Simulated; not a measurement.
SnSb:

```
Sb Sn
1.0
     0.00000    3.06500    3.06500
     3.06500    0.00000    3.06500
     3.06500    3.06500    0.00000
Sb Sn
1 1
Cartesian
  3.0650 3.0650 3.0650
  0.0000 0.0000 0.0000
```

Measurements of this composition are mostly on another form, of space group No. 166.

- Program: an electronic-structure code
- Task: single point
- Functional: PBE
- Potentials or basis: all-electron LAPW, scalar-relativistic
- Cutoff: 202 eV (chosen from the basis error)
- Basis error allowed: 0.001 eV/atom
- k mesh: 8 × 8 × 8
- Occupations: fermi-dirac, width 0.05 eV
- Spin: no spin polarisation

On this cell: pressure 1.6 GPa; largest force zero by symmetry; band gap on the k mesh none (metal or under the smearing width).

The same run follows on a disturbed copy (atoms moved at random, drawn with an rms of 0.05 Å):

```
Sb Sn
1.0
     0.00000    3.06500    3.06500
     3.06500    0.00000    3.06500
     3.06500    3.06500    0.00000
Sb Sn
1 1
Direct
  0.49984 0.50288 0.50096
  0.99172 0.00698 0.00747
```

Q: What changes?

A: The energy (extrapolated to zero smearing) moves by +0.6 meV/atom; pressure 1.6 GPa; largest force 0.072 eV/Å; band gap on the k mesh none (metal or under the smearing width).

Forces in eV/Å, atoms in the order of the input:
```
Sb   0.067 -0.010 -0.025
Sn  -0.067  0.010  0.025
```

Stress tensor (GPa, compression positive):
```
1.66 0.00 0.00
0.00 1.57 0.00
0.00 0.00 1.58
```

Time and hardware: of two timed runs behind this (PBE single point; inputs of 2 atoms), the shorter took 7.8 s of wall time and the longer 95 s, on one thread of Arm Neoverse V2. Launch command: `dft run input.yaml --threads 1 --pin off --max-ram 2560MiB --backend cpu --events-out ev --progress --plain --runs-dir out`. The hosts were shared with other jobs. The program was a development build.
